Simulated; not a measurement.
Runs of the program on EuZn2P2. The structure is trigonal, space group P-3m1 (No. 164). Conventional cell: a = 4.064 Å, b = 4.064 Å, c = 6.911 Å, α = 90.00°, β = 90.00°, γ = 120.00°. Around Eu (site symmetry -3m) lie 6 P at 3.00 Å. Zn (site symmetry 3m) is surrounded by 4 P at 2.44 to 2.51 Å. P (site symmetry 3m) has 4 Zn at 2.44 to 2.51 Å as nearest neighbours. The cell is a database's computed one.

```csv
U,gap on the mesh (eV),pressure (GPa),moment (μB),largest force (eV/Å)
Eu f U = 8 eV,0.22,(a),7.00,0.05
Eu f U = 3 eV,none,-2.2,7.00,0.06
Eu f U = 1 eV,none,(b),7.00,0.12
Eu f U = 6 eV,0.14,-1.6,7.00,0.04
Eu f U = 5 eV,0.07,-1.8,7.00,0.03
```

Alike in all rows: task band structure; level PBEsol+U; potentials or basis built-in PAW; spin collinear, ferromagnetic start; cell as given; k mesh 8 × 8 × 4; cutoff (eV) 420; smearing fermi-dirac 0.05 eV.

**Question.** Fill in the values left out.

**Answer.** (a) -1.4; (b) -2.8.

Caveats: the magnetic or orbital state may not be the lowest; spin-orbit coupling is left out, which moves the levels of the heavy elements; a cell with one magnetic atom can't hold antiferromagnetic order, which such compounds often take; the PAW data sets come from PBE, with cores solved anew for the run's functional, which leaves a small shift of forces and pressure.

A k mesh can miss the band edges, and the runs leave out spin-orbit coupling on Eu.

A gap of «none» marks a metal or a gap under the smearing width.

Run times: 5 timed runs behind this (PBEsol+U band structure; inputs of 5 atoms) took 30 to 38 s of wall time each (median 36 s), on 2 threads of Arm Neoverse V2. Launch command: `dft run input.yaml --threads 2 --pin off --max-ram 5632MiB --backend cpu --events-out ev --progress --plain --runs-dir out`. The hosts were shared with other jobs. The program was a development build.
